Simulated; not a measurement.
Crystal: WS2 (Tungstenite).

```
W S
1.0
     3.18000    0.00000    0.00000
    -1.59000    2.75396    0.00000
     0.00000    0.00000   12.50000
W S
2 4
Cartesian
  1.5900 0.9180 9.3750
  0.0000 1.8360 3.1250
  1.5900 0.9180 4.6875
  0.0000 1.8360 10.9375
  1.5900 0.9180 1.5625
  0.0000 1.8360 7.8125
```

Program: an electronic-structure code. Alike in all runs: task band structure; potentials or basis all-electron LAPW, scalar-relativistic; no spin polarisation; cell as given; k mesh 10 × 10 × 3; smearing fermi-dirac 0.05 eV; basis error allowed 0.002 eV/atom.

Task: Order these runs on this cell by their pressure, lowest first.
A. level PBEsol; cutoff (eV) 259
B. level r2SCAN; cutoff (eV) 259
C. level PBE; cutoff (eV) 259
D. level LDA; cutoff (eV) 260

Result: D (-5.6 GPa), A (-2.7 GPa), B (0.3 GPa), C (2.3 GPa).

Caveats: this functional lacks dispersion, which binds the layers, so the pressure and a relaxed spacing across them are unreliable (some runs).

Not every run made on this cell is shown here.

Wall times with 6 atoms in the input: PBEsol band structure, 29 s; PBE band structure, 31 s; LDA band structure, 31 s; r2SCAN band structure, 33 s. They ran on 4 threads of Arm Neoverse V2. The times give a sense of scale, and aren't a controlled comparison. The hosts were shared with other jobs. The program was a development build.
